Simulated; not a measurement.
# CdS (Greenockite) (P6_3mc): further runs, part 2 of 2

Earlier steps stand in the parts before.

## (3) Band structure, PBEsol

Input file input.yaml:

```yaml
crystal:
  lattice:
    - [4.15, 0.0, 0.0]
    - [-2.075, 3.5940054257, 0.0]
    - [0.0, 0.0, 6.737]
  atoms:
    - { symbol: Cd, position: [0.6666666667, 0.3333333333, 0.5] }
    - { symbol: Cd, position: [0.3333333333, 0.6666666667, 0.0] }
    - { symbol: S, position: [0.6666666667, 0.3333333333, 0.875] }
    - { symbol: S, position: [0.3333333333, 0.6666666667, 0.375] }
hamiltonian:
  xc: pbesol
  pseudopotentials: { kind: paw }
kpoints:
  mp_grid: { grid: [7, 7, 4] }
  band_path:
    path:
      - [[0.0, 0.0, 0.0], [0.5, 0.0, 0.0], [0.3333333333, 0.3333333333, 0.0], [0.0, 0.0, 0.0], [0.0, 0.0, 0.5], [0.5, 0.0, 0.5], [0.3333333333, 0.3333333333, 0.5], [0.0, 0.0, 0.5]]
      - [[0.5, 0.0, 0.5], [0.5, 0.0, 0.0]]
      - [[0.3333333333, 0.3333333333, 0.0], [0.3333333333, 0.3333333333, 0.5]]
    npoints: 14
scf:
  occupations: { method: fermi_dirac, width: 0.05 }
  n_extra_bands: 10
output:
  forces: true
  stress: true
  eigenvalues: true
  fatbands: false
  write_density: true
  write_potential: true
  elf: true
  volumetric_format: npy
```

Potentials or basis: built-in PAW.

Command:

```sh
dft run input.yaml --threads 2 --pin off --max-ram 5632MiB --backend cpu --events-out ev --progress --plain --runs-dir out
```

The log of the run:

```text
Warning: RAYON_NUM_THREADS=2 ignored (pool sized by the plan → 2); use --threads N
scf.n_extra_bands = 10 over 26 filled bands (N_el = 52.0): the run solves 36 bands
Engine: dft, x86_64-unknown-linux-gnu
Pseudopotentials: kind: paw
Pseudopotential: Cd, paw, valence charge 20, recommended cutoff 420 eV (normal), Cd.paw
Pseudopotential: S, paw, valence charge 6, recommended cutoff 420 eV (normal), S.paw
Functional definition: PBEsol
  exchange = pbesol_x
  correlation = pbesol_c
Crystal: 4 atoms, lattice volume = 100.483 Å³
Basis set: ecut = 420 eV, 1973 PW (Γ), exchange–correlation on 60×60×96 points (8 copies of the dense FFT grid, shifted against one another)
Bands: 36, of which v1, the nominal top of the filled ones, is band 26 counted from 1 (25 counted from 0)
Symmetry: 12 space group operations
Space group: P63mc (ITA 186), of the structure as read, at distance tolerance 4.6e-5 Å
k-points: 24 of 196 (time reversal used)
Non-local potential: Cd, projectors of the file, l = 0: 3, l = 1: 2, l = 2: 2, l = 3: 1
Non-local potential: S, projectors of the file, l = 0: 2, l = 1: 2, l = 2: 2
PAW form: soft (Blöchl's): semilocal exchange-correlation on the pseudo side does not see the compensation charge
PAW frozen core: Cd, regenerated for the run's functional, and the local potential with it (the file was generated under x = pbe(κ = 0.804, μ = 0.2195149727645171), c = pbe(β = 0.06672455060314922))
PAW frozen core: S, regenerated for the run's functional, and the local potential with it (the file was generated under x = pbe(κ = 0.804, μ = 0.2195149727645171), c = pbe(β = 0.06672455060314922))
PAW one-centre angular grid: Cd, 590 points (default); XC on 64 Gauss nodes
PAW one-centre angular grid: S, 110 points (default); XC on 64 Gauss nodes
Initial density: superposition of atomic densities (neutral atoms: chi_scale 0, normalization atom), corrected by the library's trained network
Initial wavefunctions: pseudopotential atomic-orbital guess
Functional: x = pbesol(κ = 0.804, μ = 0.12345679012345678), c = pbesol(β = 0.046)
SCF iter   1: F=—  HF=-18140.456736 eV  |F-HF|=—  |Δ(HF+E_count)|=         —  Δρ=5.16e-3  dr2=3.64e-2  ethr=1.77e-3  ⟨swp⟩=6.2  Hψ=3589  notcnv=0  defer=15
preconditioner: auto → Resta (q_TF=auto, 2.445 Å⁻¹)  ε∞=3.9  [insulator: Δε(μ)=0.987 eV  Ē_g=12.966 eV  σ=0.050 eV  W_gap=1.00  n_scr=22 (ndim 8)  ℏωp=22.2 eV  f_vac=0.131  D(μ)=0.00/eV (n_scr^D=0)  ε∞_Penn≈3.9]
SCF iter   2: F=—  HF=-18140.447341 eV  |F-HF|=—  |Δ(HF+E_count)|=   9.39e-3  Δρ=1.89e-3  dr2=5.68e-3  ethr=6.99e-5  ⟨swp⟩=2.3  Hψ=1501  notcnv=0  defer=45
SCF iter   3: F=—  HF=-18140.445937 eV  |F-HF|=—  |Δ(HF+E_count)|=   1.40e-3  Δρ=4.56e-4  dr2=2.28e-4  ethr=1.09e-5  ⟨swp⟩=2.0  Hψ=1179  notcnv=0  defer=45
SCF iter   4: F=—  HF=-18140.446007 eV  |F-HF|=—  |Δ(HF+E_count)|=   7.05e-5  Δρ=1.96e-4  dr2=5.24e-5  ethr=4.39e-7  ⟨swp⟩=2.8  Hψ=1270  notcnv=0  defer=45
SCF iter   5: F=—  HF=-18140.446073 eV  |F-HF|=—  |Δ(HF+E_count)|=   6.62e-5  Δρ=4.80e-5  dr2=3.14e-6  ethr=1.01e-7  ⟨swp⟩=2.8  Hψ=1350  notcnv=0  defer=45
SCF iter   6: F=—  HF=-18140.446080 eV  |F-HF|=—  |Δ(HF+E_count)|=   6.50e-6  Δρ=1.40e-5  dr2=2.61e-7  ethr=6.03e-9  ⟨swp⟩=2.0  Hψ=1236  notcnv=0  defer=45
SCF iter   7: F=-18140.446080 eV  HF=-18140.446080 eV  |F-HF|=2.80e-8  |Δ(HF+E_count)|=   5.16e-7  Δρ=2.71e-6  dr2=1.02e-8  ethr=1.92e-10  ⟨swp⟩=13.2  Hψ=5775  notcnv=0
SCF 1 converged in 7 iterations: F = -18140.446080 eV  dr2 = 1.02e-8
NSCF: frozen V_eff on 129 k-points
SCF converged after 7 iterations
Free energy (F): -18140.446080 eV
Harris-Foulkes:  -18140.446080 eV  (|F-HF|=2.80e-8)
Internal energy: -18140.446080 eV  (E = F + TS)
E sigma→0 (E₀):  -18140.446080 eV
Entropy (-TS):   -0.000001 eV (-0.000 meV/atom)
Fermi energy:    7.184047 eV
--- Per-component energies (eV) ---
  E_band       = -1025.281247
  E_kinetic    = 1221.880052
  E_local      = -8073.169385  (includes V_loc(G=0)·N_el)
  E_nonlocal   = 130.915619
  E_hartree    = 3700.191172
  E_xc         = -542.103882
  E_vxc        = -615.420123  (∫ρ·V_xc dr)
  E_paw        = -9196.575277  (= ΣΔE_a)
  E_vpaw       = -1089.871719  (= ΣTr[D̂ρ^β])
  E_aug_tail   = 0.000029  (compensation charges beyond the density's cutoff)
  E_ewald      = -5382.392226
  E_core_change = 0.807818  (= ΣΔE_core)
  E_smearing   = -0.000001  (= −TS)
  E_closure    = 0.000000  (closes the sum)
  Σ components = -18140.446080   (vs F -18140.446080, Δ=0.00e0)
--- Forces (eV/Å), atoms counted from 1 ---
  atom   1  Cd     0.00000000    -0.00000000    -0.06527187
  atom   2  Cd    -0.00000000     0.00000000    -0.06527187
  atom   3  S      0.00000000    -0.00000000     0.06528378
  atom   4  S      0.00000000     0.00000000     0.06528378
  max |Σ_I F_I| component: 2.38e-5 eV/Å
--- Stress (GPa, compression-positive) ---
       -1.168694       0.000000      -0.000000
       -0.000000      -1.168694       0.000000
       -0.000000       0.000000      -0.598202
  P = ⅓ Tr σ = -0.9785 GPa (-9.785 kbar)
--- Band table (eV; the first three rows and the last of 24) ---
  k-point 0: bands = ["-94.5405", "-94.5405", "-55.6429", "-55.6429", "-55.6428", "-55.6428", "-55.6427", "-55.6421", "-5.6790", "-5.2396", "-1.0426", "-1.0198", "-1.0198", "-0.9336", "-0.9336", "-0.6153", "-0.6153", "-0.5240", "-0.5240", "-0.1897", "2.2244", "5.8580", "5.8580", "6.5817", "6.6261", "6.6261", "7.6818", "9.2905", "12.9817", "12.9817", "13.3050", "14.0883", "14.0883", "14.1582", "16.3550", "16.3550"]
  k-point 1: bands = ["-94.5405", "-94.5405", "-55.6429", "-55.6429", "-55.6428", "-55.6428", "-55.6426", "-55.6422", "-5.6133", "-5.3016", "-1.0107", "-1.0107", "-0.9982", "-0.9498", "-0.9498", "-0.5989", "-0.5989", "-0.5343", "-0.5343", "-0.4628", "2.8424", "5.5562", "5.9639", "5.9639", "6.5064", "6.5064", "8.5973", "9.3649", "12.8087", "13.0512", "13.0512", "13.5570", "13.8003", "13.8003", "16.8257", "16.8257"]
  k-point 2: bands = ["-94.5405", "-94.5405", "-55.6428", "-55.6428", "-55.6428", "-55.6428", "-55.6424", "-55.6424", "-5.4556", "-5.4556", "-0.9837", "-0.9837", "-0.9837", "-0.9837", "-0.8208", "-0.8208", "-0.5636", "-0.5636", "-0.5636", "-0.5636", "4.1306", "4.1306", "6.2282", "6.2282", "6.2282", "6.2282", "9.3511", "9.3511", "12.6692", "12.6692", "13.3308", "13.3308", "13.3308", "13.3308", "17.6111", "17.6111"]
  k-point 23: bands = ["-94.5405", "-94.5405", "-55.6432", "-55.6432", "-55.6431", "-55.6431", "-55.6423", "-55.6423", "-5.1542", "-5.1542", "-0.8606", "-0.8606", "-0.8251", "-0.8251", "-0.6376", "-0.6376", "-0.5729", "-0.5729", "-0.0810", "-0.0810", "2.6388", "2.6388", "4.3489", "4.3489", "5.4840", "5.4840", "10.8414", "10.8414", "12.5057", "12.5057", "13.0575", "13.0575", "15.1601", "15.1601", "16.7968", "16.7968"]
```

Run time: 24 s. Hardware: 2 threads of Intel Xeon at 2.50GHz (Skylake/Cascade Lake), shared host; peak memory 0.53 GiB.

Results:

```yaml
Free_energy: -18140.4461 eV
Pressure: -1.0 GPa
Largest_force: 0.065 eV/Å
Band_gap_on_the_k_mesh: 1.06 eV, direct
Band_gap_along_the_path: 1.06 eV, direct
```

Forces in eV/Å, atoms in the order of the input:
```
Cd   0.000  0.000 -0.065
Cd   0.000  0.000 -0.065
S    0.000  0.000  0.065
S    0.000  0.000  0.065
```

Levels at the corners of the path, in eV from the valence-band top:
```tsv
point	band 22	band 23	band 24	band 25	band 26	band 27	band 28	band 29	band 30	band 31
Γ	-0.77	-0.77	-0.04	0.00	0.00	1.06	2.66	6.36	6.36	6.68
M	-3.52	-2.66	-1.88	-1.31	-0.74	3.60	3.76	4.98	6.27	6.88
K	-3.69	-3.10	-1.86	-1.86	-1.62	4.50	5.00	5.00	6.99	7.29
Γ	-0.77	-0.77	-0.04	0.00	0.00	1.06	2.66	6.36	6.36	6.68
A	-2.50	-0.40	-0.40	-0.40	-0.40	2.73	2.73	6.04	6.04	6.70
L	-4.14	-1.34	-1.34	-1.33	-1.33	3.35	3.35	5.27	5.27	7.72
H	-4.03	-2.42	-2.42	-1.12	-1.12	4.28	4.28	5.95	5.95	6.35
A	-2.50	-0.40	-0.40	-0.40	-0.40	2.73	2.73	6.04	6.04	6.70
L	-4.14	-1.34	-1.34	-1.33	-1.33	3.35	3.35	5.27	5.27	7.72
M	-3.52	-2.66	-1.88	-1.31	-0.74	3.60	3.76	4.98	6.27	6.88
K	-3.69	-3.10	-1.86	-1.86	-1.62	4.50	5.00	5.00	6.99	7.29
H	-4.03	-2.42	-2.42	-1.12	-1.12	4.28	4.28	5.95	5.95	6.35
```

Caveat: the PAW data sets come from PBE, with cores solved anew for the run's functional, which leaves a small shift of forces and pressure.

## (4) Born charges and dielectric tensor, PBEsol

Input file input.yaml:

```yaml
crystal:
  lattice:
    - [4.15, 0.0, 0.0]
    - [-2.075, 3.5940054257, 0.0]
    - [0.0, 0.0, 6.737]
  atoms:
    - { symbol: Cd, position: [0.6666666667, 0.3333333333, 0.5] }
    - { symbol: Cd, position: [0.3333333333, 0.6666666667, 0.0] }
    - { symbol: S, position: [0.6666666667, 0.3333333333, 0.875] }
    - { symbol: S, position: [0.3333333333, 0.6666666667, 0.375] }
hamiltonian:
  xc: pbesol
  pseudopotentials: { kind: paw }
kpoints:
  mp_grid: { grid: [7, 7, 4] }
scf:
  occupations: { method: fixed }
output:
  eigenvalues: true
dielectric:
  method: response
```

Potentials or basis: built-in PAW.

Command:

```sh
dft run input.yaml --threads 2 --pin off --max-ram 5632MiB --backend cpu --events-out ev --progress --plain --runs-dir out
```

The log of the run:

```text
Warning: RAYON_NUM_THREADS=2 ignored (pool sized by the plan → 2); use --threads N
Engine: dft, x86_64-unknown-linux-gnu
Pseudopotentials: kind: paw
Pseudopotential: Cd, paw, valence charge 20, recommended cutoff 420 eV (normal), Cd.paw
Pseudopotential: S, paw, valence charge 6, recommended cutoff 420 eV (normal), S.paw
Functional definition: PBEsol
  exchange = pbesol_x
  correlation = pbesol_c
Crystal: 4 atoms, lattice volume = 100.483 Å³
Basis set: ecut = 420 eV, 1973 PW (Γ), exchange–correlation on 60×60×96 points (8 copies of the dense FFT grid, shifted against one another)
Bands: 32, of which v1, the nominal top of the filled ones, is band 26 counted from 1 (25 counted from 0)
Symmetry: 12 space group operations
k-points: 60 of 196 (irreducible under 2 space group operations, time reversal used)
Non-local potential: Cd, projectors of the file, l = 0: 3, l = 1: 2, l = 2: 2, l = 3: 1
Non-local potential: S, projectors of the file, l = 0: 2, l = 1: 2, l = 2: 2
PAW form: soft (Blöchl's): semilocal exchange-correlation on the pseudo side does not see the compensation charge
PAW frozen core: Cd, regenerated for the run's functional, and the local potential with it (the file was generated under x = pbe(κ = 0.804, μ = 0.2195149727645171), c = pbe(β = 0.06672455060314922))
PAW frozen core: S, regenerated for the run's functional, and the local potential with it (the file was generated under x = pbe(κ = 0.804, μ = 0.2195149727645171), c = pbe(β = 0.06672455060314922))
PAW one-centre angular grid: Cd, 590 points (default); XC on 64 Gauss nodes
PAW one-centre angular grid: S, 110 points (default); XC on 64 Gauss nodes
Initial density: superposition of atomic densities (neutral atoms: chi_scale 0, normalization atom), corrected by the library's trained network
Initial wavefunctions: pseudopotential atomic-orbital guess
Functional: x = pbesol(κ = 0.804, μ = 0.12345679012345678), c = pbesol(β = 0.046)
SCF iter   1: F=—  HF=-18140.456604 eV  |F-HF|=—  |Δ(HF+E_count)|=         —  Δρ=5.21e-3  dr2=3.71e-2  ethr=1.77e-3  ⟨swp⟩=4.9  Hψ=6484  notcnv=0  defer=239
preconditioner: auto → Resta (q_TF=auto, 2.445 Å⁻¹)  ε∞=4.7  [insulator: Δε(μ)=0.987 eV  Ē_g=11.483 eV  n_scr=22 (ndim 8)  ℏωp=22.2 eV  f_vac=0.131  ε∞_Penn≈4.7]
SCF iter   2: F=—  HF=-18140.447506 eV  |F-HF|=—  |Δ(HF+E_count)|=   9.10e-3  Δρ=1.97e-3  dr2=6.22e-3  ethr=7.13e-5  ⟨swp⟩=2.9  Hψ=3549  notcnv=0  defer=240
SCF iter   3: F=—  HF=-18140.445943 eV  |F-HF|=—  |Δ(HF+E_count)|=   1.56e-3  Δρ=4.69e-4  dr2=2.63e-4  ethr=1.20e-5  ⟨swp⟩=2.0  Hψ=2935  notcnv=0  defer=240
SCF iter   4: F=—  HF=-18140.446019 eV  |F-HF|=—  |Δ(HF+E_count)|=   7.58e-5  Δρ=2.02e-4  dr2=5.73e-5  ethr=5.07e-7  ⟨swp⟩=2.8  Hψ=2930  notcnv=0  defer=235
[... 33 lines left out ...]
  E_nonlocal   = 130.915823
  E_hartree    = 3700.191948
  E_xc         = -542.103900
  E_vxc        = -615.420140  (∫ρ·V_xc dr)
  E_paw        = -9196.575440  (= ΣΔE_a)
  E_vpaw       = -1089.872113  (= ΣTr[D̂ρ^β])
  E_aug_tail   = 0.000029  (compensation charges beyond the density's cutoff)
  E_ewald      = -5382.392226
  E_core_change = 0.807818  (= ΣΔE_core)
  E_smearing   = -0.000000  (= −TS)
  E_closure    = 0.000000  (closes the sum)
  Σ components = -18140.446080   (vs F -18140.446080, Δ=0.00e0)
--- Band table (eV; the first three rows and the last of 60) ---
  k-point 0: bands = ["-94.5405", "-94.5405", "-55.6429", "-55.6429", "-55.6428", "-55.6428", "-55.6428", "-55.6421", "-5.6790", "-5.2396", "-1.0426", "-1.0199", "-1.0199", "-0.9336", "-0.9336", "-0.6153", "-0.6153", "-0.5241", "-0.5241", "-0.1898", "2.2244", "5.8580", "5.8580", "6.5816", "6.6261", "6.6261", "7.6818", "9.2906", "12.9817", "12.9817", "13.3050", "14.0884"]
  k-point 1: bands = ["-94.5405", "-94.5405", "-55.6429", "-55.6429", "-55.6428", "-55.6428", "-55.6427", "-55.6422", "-5.6133", "-5.3016", "-1.0107", "-1.0107", "-0.9982", "-0.9498", "-0.9498", "-0.5989", "-0.5989", "-0.5343", "-0.5343", "-0.4629", "2.8424", "5.5562", "5.9638", "5.9638", "6.5063", "6.5063", "8.5972", "9.3649", "12.8087", "13.0512", "13.0512", "13.5569"]
  k-point 2: bands = ["-94.5405", "-94.5405", "-55.6428", "-55.6428", "-55.6428", "-55.6428", "-55.6424", "-55.6424", "-5.4556", "-5.4556", "-0.9837", "-0.9837", "-0.9837", "-0.9837", "-0.8208", "-0.8208", "-0.5636", "-0.5636", "-0.5636", "-0.5636", "4.1306", "4.1306", "6.2281", "6.2281", "6.2281", "6.2281", "9.3511", "9.3511", "12.6692", "12.6692", "13.3309", "13.3309"]
  k-point 59: bands = ["-94.5405", "-94.5405", "-55.6432", "-55.6432", "-55.6430", "-55.6429", "-55.6425", "-55.6423", "-5.2873", "-5.1463", "-0.9222", "-0.9096", "-0.8183", "-0.7837", "-0.6814", "-0.6528", "-0.5664", "-0.5480", "-0.4125", "-0.0923", "2.7047", "3.3432", "4.4073", "4.7127", "5.4774", "5.7431", "10.2433", "11.1166", "11.8924", "12.3766", "13.3045", "13.7973"]
--- Dielectric response (ions clamped): 3 representative field directions + reference, inside a basis on a mesh of 600 k-points (Σ response iterations 15) ---
  ε∞ (high-frequency dielectric tensor):
        6.256102     0.000000     0.000000
        0.000000     6.256102    -0.000000
        0.000000    -0.000000     6.361702
  Born effective charges Z* (e; rows j = field, columns β = displacement):
    site 0:
         2.12514   -0.00000    0.00000
         0.00000    2.12514    0.00000
         0.00000    0.00000    2.21709
    site 1:
         2.12514   -0.00000    0.00000
        -0.00000    2.12514   -0.00000
         0.00000   -0.00000    2.21709
    site 2:
        -2.12514   -0.00000   -0.00000
         0.00000   -2.12514    0.00000
        -0.00000    0.00000   -2.21709
    site 3:
        -2.12514    0.00000   -0.00000
        -0.00000   -2.12514   -0.00000
        -0.00000   -0.00000   -2.21709
  Z* charge neutrality: 8.205e-3 e pre-enforcement
  solved inside a basis spanned on kpoints, on 10×10×6 k-points transformed towards the longest dipole: ε∞ is read to err by 2.7e-2, Z* by 2.5e-2 e (field_mesh: kpoints solves on kpoints); Z* is corrected for what the basis lacks
```

Wall time 3.1 min (2 threads of Intel Xeon at 2.50GHz (Skylake/Cascade Lake), shared host); peak memory 1.1 GiB.

What came out:

| Item | Value |
| --- | --- |
| Free energy | -18140.4461 eV |
| Band gap on the k mesh | 1.06 eV, direct |
| Electronic dielectric tensor (diagonal) | 6.26, 6.26, 6.36 |
| Born charges (mean of the diagonal) | Cd +2.16; S -2.16 e |

Levels at points of the mesh, in eV from the valence-band top:
```csv
k point,band 24,band 25,band 26,band 27,band 28,band 29
"(0.00, 0.00, 0.00)",-0.04,0.00,0.00,1.06,2.66,6.36
"(0.00, 0.00, -0.50)",-0.40,-0.40,-0.40,2.73,2.73,6.04
```

Electronic dielectric tensor:
```
6.26 0.00 0.00
0.00 6.26 0.00
0.00 0.00 6.36
```

Born effective charge tensors (e):
atom 1, Cd
```
2.13 0.00 0.00
0.00 2.13 0.00
0.00 0.00 2.22
```
atom 2, Cd
```
2.13 0.00 0.00
0.00 2.13 0.00
0.00 0.00 2.22
```
atom 3, S
```
-2.13  0.00  0.00
 0.00 -2.13  0.00
 0.00  0.00 -2.22
```
atom 4, S
```
-2.13  0.00  0.00
 0.00 -2.13  0.00
 0.00  0.00 -2.22
```

Caveat: odd divisions of the mesh miss points on the zone boundary, where band edges often lie, so the gap on the mesh can be too wide; the PAW data sets come from PBE, with cores solved anew for the run's functional, which leaves a small shift of forces and pressure.

## (5) Overview

```csv
task,level,spin,k mesh,smearing,points for each segment of the path,gap on the mesh (eV),pressure (GPa),largest force (eV/Å)
band structure,LDA,"SOC, no magnetisation",5 × 5 × 3,fermi-dirac 0.05 eV,14,0.89,-3.2,0.06
band structure,PBEsol,off,7 × 7 × 4,fermi-dirac 0.05 eV,14,1.06,-1.0,0.07
Born charges and dielectric tensor,PBEsol,off,7 × 7 × 4,fixed,-,1.06,-,-
```

Alike in all rows: potentials or basis built-in PAW; cell as given; cutoff (eV) 420.

Caveats: the PAW data sets come from PBE, with cores solved anew for the run's functional, which leaves a small shift of forces and pressure; odd divisions of the mesh miss points on the zone boundary, where band edges often lie, so the gap on the mesh can be too wide (some runs).

Total energies depend on the potentials used, so only differences within one code and one set of settings carry meaning.

## (6) Against experiment

Step 2. A measured gap of CdS is 2.5809 eV (quoted in “Isotope dependence of band-gap energy”, 2008, arxiv:0807.2152); the calculated 0.89 eV misses it by -1.69 eV. So large a miss can be the level of theory's own, or it may mean another phase, state or a wrong row. The value is that of LDA, without temperature or zero-point motion. Semilocal functionals fall short of measured gaps as a rule.

Step 3. A measured gap of CdS is 2.5809 eV (quoted in “Isotope dependence of band-gap energy”, 2008, arxiv:0807.2152); the calculated 1.06 eV misses it by -1.53 eV. So large a miss can be the level of theory's own, or it may mean another phase, state or a wrong row. Spin-orbit coupling on Cd is left out. The value is that of PBEsol, without temperature or zero-point motion. Semilocal functionals fall short of measured gaps as a rule.

Step 4. Measured gap of CdS: 2.5809 eV (quoted in “Isotope dependence of band-gap energy”, 2008, arxiv:0807.2152). This calculation gives 1.06 eV (-1.53 eV). So large a miss can be the level of theory's own, or it may mean another phase, state or a wrong row. Spin-orbit coupling on Cd is left out. The value is that of PBEsol, without temperature or zero-point motion. Semilocal functionals fall short of measured gaps as a rule.
